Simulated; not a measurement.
## BaF$_{2}$: a film clamped to a substrate

Method: DFT r2SCAN, scalar-relativistic, plane waves, PAW. The runs took a 500 eV cutoff, a Γ-centred 6×6×6 mesh and Gaussian smearing (0.05 eV). No spin polarisation. Energies are free energies at this smearing, counted from the undisturbed cell; pressure is positive in compression.

The starting cell (as given, not relaxed at this level; it stands at -0.2 GPa):

```
CELL_PARAMETERS angstrom
0.00000 3.10005 3.10005
3.10005 0.00000 3.10005
3.10005 3.10005 0.00000
ATOMIC_POSITIONS crystal
Ba 0.00000 0.00000 0.00000
F 0.25000 0.25000 0.25000
F 0.75000 0.75000 0.75000
```

The cell (3 atoms, V0 = 59.58 Å³) is strained by p along both x and y and by q along z, fractional coordinates fixed. τp = (1/V0) ∂E/∂p = (σxx + σyy)(1 + p)(1 + q) and τq = (1/V0) ∂E/∂q = σzz(1 + p)², with tension positive.

| p | q | ΔE (meV/atom) | τp (GPa) | τq (GPa) |
| --- | --- | --- | --- | --- |
| 0.000 | 0.000 | 0.00 | 0.31 | 0.16 |
| -0.025 | 0.000 | 10.29 | -7.16 | -2.33 |
| 0.025 | 0.000 | 11.03 | 6.63 | 2.10 |
| 0.000 | -0.025 | 3.21 | -2.02 | -2.26 |
| 0.000 | 0.025 | 4.02 | 2.37 | 2.41 |

Task: Get the second derivatives of the energy density.

Result: Central differences give A = ∂τp/∂p = 276 GPa (C11 + C22 + 2 C12), C = ∂τq/∂q = 94 GPa (C33) and the cross term B = ∂τq/∂p = 89 GPa (C13 + C23); ∂τp/∂q = 88 GPa must equal B, and any difference shows higher-order terms. The ions are clamped. In a cubic crystal C11 = C = 94, C12 = B/2 = 44 GPa and A should be 2(C11 + C12) = 276 GPa; the bulk modulus is (C11 + 2 C12)/3 = 61 GPa.

Task: A film of this crystal grows with z along the normal on a substrate that imposes p. How does its thickness respond, and what does the misfit cost?

Result: Count p and q from the stress-free cell. A free surface needs τq = 0, so q = −(B/C) p = -0.95 p. The energy density left is (A − B²/C) p²/2 = M p², with the biaxial modulus M = 96 GPa; a misfit of 1 % costs 1.19 meV/atom, against 1.71 meV/atom if the thickness were held.

Run times: 25 of the runs behind this (r2SCAN single point; inputs of 3 atoms) needed 3.3 to 6.6 s of wall time each (median 6.1 s), on one thread of Arm Neoverse V1. Launch command: `dft run input.yaml --threads 1 --pin off --max-ram 2560MiB --backend cpu --events-out ev --progress --plain --runs-dir out`. The hosts were shared, so the times are rough. The program was a development build.
